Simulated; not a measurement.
# SmNiC2: single point with PBE

SmNiC2:

```
Sm Ni C
1.0
     3.75467    0.00000    0.00000
     0.00000    2.25014    3.02498
     0.00000   -2.25014    3.02498
Sm Ni C
1 1 2
Direct
  0.00000 0.00040 0.00040
  0.50000 0.61136 0.61136
  0.50000 0.15014 0.45310
  0.50000 0.45310 0.15014
```

The cell is a database's computed one.

* Program: an electronic-structure code
* Task: single point
* Functional: PBE
* Potentials or basis: built-in PAW
* Cutoff: 420 eV (not typed: the program's choice for these potentials)
* k mesh: 7 × 7 × 7
* Occupations: gaussian, width 0.022 eV
* Spin: collinear spin, ferromagnetic start
* Starting moments: [5.0, 1.0, 0.0, 0.0] μB

| Quantity | Value |
| --- | --- |
| Pressure | 3.7 GPa |
| Band gap on the k mesh | none (metal or under the smearing width) |
| Net moment | 5.75 μB per cell |
| Absolute moment | 5.85 μB per cell |
| Site moments | Sm +5.41; Ni -0.01; C -0.01 μB |

Stress tensor (GPa, compression positive):
```
3.41 0.00 0.00
0.00 4.53 0.00
0.00 0.00 3.28
```

Levels at points of the mesh, in eV from the Fermi level:
Spin up:
```csv
k point,band 22,band 23,band 24,band 25,band 26,band 27
"(0.00, 0.00, 0.00)",-0.09,-0.04,0.05,0.19,0.77,1.23
```
Spin down:
| k point | band 14 | band 15 | band 16 | band 17 | band 18 | band 19 | band 20 | band 21 | band 22 | band 23 |
| --- | --- | --- | --- | --- | --- | --- | --- | --- | --- | --- |
| (0.00, 0.00, 0.00) | -3.09 | -2.46 | -2.17 | -1.46 | -0.86 | 0.80 | 1.36 | 1.75 | 2.97 | 3.28 |

It took 44 s on 2 threads of Arm Neoverse V2, on a shared host, peak memory 0.51 GiB.

Caveat: the magnetic or orbital state may not be the lowest; spin-orbit coupling is left out, which moves the levels of the heavy elements; without U or exact exchange the f levels are misplaced, which can close gaps and shift moments and volumes. The state reached can hang on the start; a lower one may exist.
